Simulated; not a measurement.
## Cd2SeS (P3m1) under strain

Cd2SeS (P3m1) from a database structure, relaxed with r2SCAN. It is trigonal, P3m1 (No. 156); conventional cell a = 4.251 Å, c = 6.929 Å, 27.11 Å³ an atom. Cd is surrounded by 1 S at 2.55 Å and 3 Se at 2.63 Å; Cd is surrounded by 3 S at 2.57 Å and 1 Se at 2.66 Å; Se is surrounded by 4 Cd at 2.63–2.66 Å; S is surrounded by 4 Cd at 2.55–2.57 Å.

The axes x, y and z are those of this cell:
```xyz
4
Lattice="4.2506 0.0000 0.0000 -2.1253 3.6811 0.0000 0.0000 0.0000 6.9293" Properties=species:S:1:pos:R:3 pbc="T T T"
Cd    0.0000    0.0000    3.3906
Cd    0.0000    2.4541    0.0733
Se    0.0000    2.4541    4.3408
S     0.0000    0.0000    0.8431
```

Unstrained: The PBE gap is direct at Γ: 0.746 eV. r2SCAN gives a direct gap of 1.216 eV at Γ. With HSE06 the gap is 1.695 eV and direct, at Γ. Meshes: PBE 12×12×4, r2SCAN 12×12×4, HSE06 6×6×4. Strains are changes of length per length. After each strain the atoms were relaxed again with r2SCAN within the symmetry that the strain leaves, so tilts or polar shifts that break it weren't tested; points keep the names that they have in the unstrained zone. Spin-unpolarised throughout; all numbers are computed.

Changes of the least gap in eV (an overlap counts as a negative gap):
```json
{"strain": "isotropic +3.65 % on every length", "volume change (%)": "+11.4", "space group": "P3m1", "PBE": "-0.226", "r2SCAN": "-0.245", "HSE06": "-0.269", "energy rise, r2SCAN (meV/atom)": "50.1"}
{"strain": "isotropic -4.71 % on every length", "volume change (%)": "-13.5", "space group": "P3m1", "PBE": "+0.289", "r2SCAN": "+0.308", "HSE06": "+0.329", "energy rise, r2SCAN (meV/atom)": "109.6"}
{"strain": "epitaxial +1.51 % in the xy plane, free normal strain -1.44 %", "volume change (%)": "+1.6", "space group": "P3m1", "PBE": "+0.021", "r2SCAN": "+0.023", "HSE06": "+0.021", "energy rise, r2SCAN (meV/atom)": "3.4"}
{"strain": "uniaxial +3.73 % along y", "volume change (%)": "+3.7", "space group": "Cm", "PBE": "-0.117", "r2SCAN": "-0.123", "HSE06": "-0.132", "energy rise, r2SCAN (meV/atom)": "9.2"}
```

Isotropic +3.65 % on every length. HSE06: the gap goes from 1.695 to 1.426 eV (-0.269 eV); with r2SCAN the top three valence levels at Γ, grouped 2+1 from the top over 183 meV, become 2+1 over 149 meV. Stress change with r2SCAN, compression positive: xx -4.63, yy -4.63, zz -4.72 GPa. For HSE06, dE_g/d ln V = -2.5 eV over this step.

Isotropic -4.71 % on every length. HSE06: the gap goes from 1.695 to 2.024 eV (+0.329 eV); with r2SCAN the top three valence levels at Γ, grouped 2+1 from the top over 183 meV, become 2+1 over 237 meV. Stress change with r2SCAN, compression positive: xx +10.98, yy +10.98, zz +11.21 GPa. For HSE06, dE_g/d ln V = -2.3 eV over this step.

Epitaxial +1.51 % in the xy plane, free normal strain -1.44 %. HSE06: the gap goes from 1.695 to 1.716 eV (+0.021 eV); with r2SCAN the top three valence levels at Γ, grouped 2+1 from the top over 183 meV, become 2+1 over 68 meV. Stress change with r2SCAN, compression positive: xx -1.26, yy -1.26, zz +0.03 GPa.

Uniaxial +3.73 % along y, other directions held. HSE06: the gap goes from 1.695 to 1.563 eV (-0.132 eV); with r2SCAN the top three valence levels at Γ, grouped 2+1 from the top over 183 meV, become 1+1+1 over 178 meV. Stress change with r2SCAN, compression positive: xx -1.53, yy -2.78, zz -1.36, yz +0.02 GPa.

Spin-orbit coupling is left out.

The meshes of the hybrids are coarse, so their gaps aren't converged to the digits shown.

The splittings at Γ are without spin-orbit coupling, which regroups them where it is of like size or larger.

Wall times with 4 atoms in the input: PBE single point (5 runs), 6.5 to 22 s each; r2SCAN single point (5 runs), 18 to 46 s each; HSE06 single point (5 runs), 2 to 3.5 min each. They ran on 4 threads of Arm Neoverse V1. Launch command: `dft run input.yaml --threads 4 --pin off --max-ram 4608MiB --backend cpu --events-out ev --progress --plain --runs-dir out`. The times give a sense of scale, and aren't a controlled comparison. The hosts were shared, so the times are rough. The program was a development build.
